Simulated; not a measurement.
**SiO2: single point with PBE**

The system is SiO2.

```
Si O
1.0
     4.91656    0.00000    0.00000
    -2.45828    4.25786    0.00000
     0.00000    0.00000    5.43163
Si O
3 6
Direct
  0.46880 0.00000 0.66667
  0.53120 0.53120 0.00000
  0.00000 0.46880 0.33333
  0.73144 0.14454 0.45218
  0.85546 0.58690 0.11885
  0.41310 0.26856 0.78551
  0.26856 0.41310 0.21449
  0.58690 0.85546 0.88115
  0.14454 0.73144 0.54782
```

The cell comes from a database or a generator and needn't be the stable form of this composition.

```yaml
Program: an electronic-structure code
Task: single point
Functional: PBE
Potentials_or_basis: built-in PAW
Cutoff: "420 eV (not typed: the program's choice for these potentials)"
k_mesh: 6 × 6 × 5
Occupations: gaussian, width 0.012 eV
Spin: no spin polarisation
```

```
Pressure               : 5.6 GPa
Largest force          : 0.284 eV/Å
Band gap on the k mesh : 5.95 eV, indirect (least direct gap 6.25 eV)
```

Forces in eV/Å, atoms in the order of the input:
```
Si   0.050  0.000  0.000
Si  -0.025 -0.044  0.000
Si  -0.025  0.044  0.000
O    0.134 -0.205 -0.144
O    0.111  0.218 -0.144
O   -0.244 -0.013 -0.144
O    0.111 -0.218  0.144
O    0.134  0.205  0.144
O   -0.244  0.013  0.144
```

Stress tensor (GPa, compression positive):
```
5.62 0.00 0.00
0.00 5.62 0.00
0.00 0.00 5.43
```

Levels at points of the mesh, in eV from the valence-band top:
| k point | band 21 | band 22 | band 23 | band 24 | band 25 | band 26 | band 27 | band 28 |
| --- | --- | --- | --- | --- | --- | --- | --- | --- |
| (0.00, 0.00, 0.00) | -1.00 | -0.68 | -0.30 | -0.30 | 5.95 | 9.30 | 9.30 | 9.73 |
| (0.00, -0.50, 0.00) | -1.01 | -0.76 | -0.27 | -0.03 | 8.21 | 8.95 | 9.65 | 9.71 |

It took 2 s on 4 threads of Arm Neoverse V2, with other jobs on the host, peak memory 0.39 GiB.

Caveat: odd divisions of the mesh miss points on the zone boundary, where band edges often lie, so the gap on the mesh can be too wide; the pressure holds a Pulay correction of +0.6 GPa for the finite cutoff. A k mesh can miss the band edges.
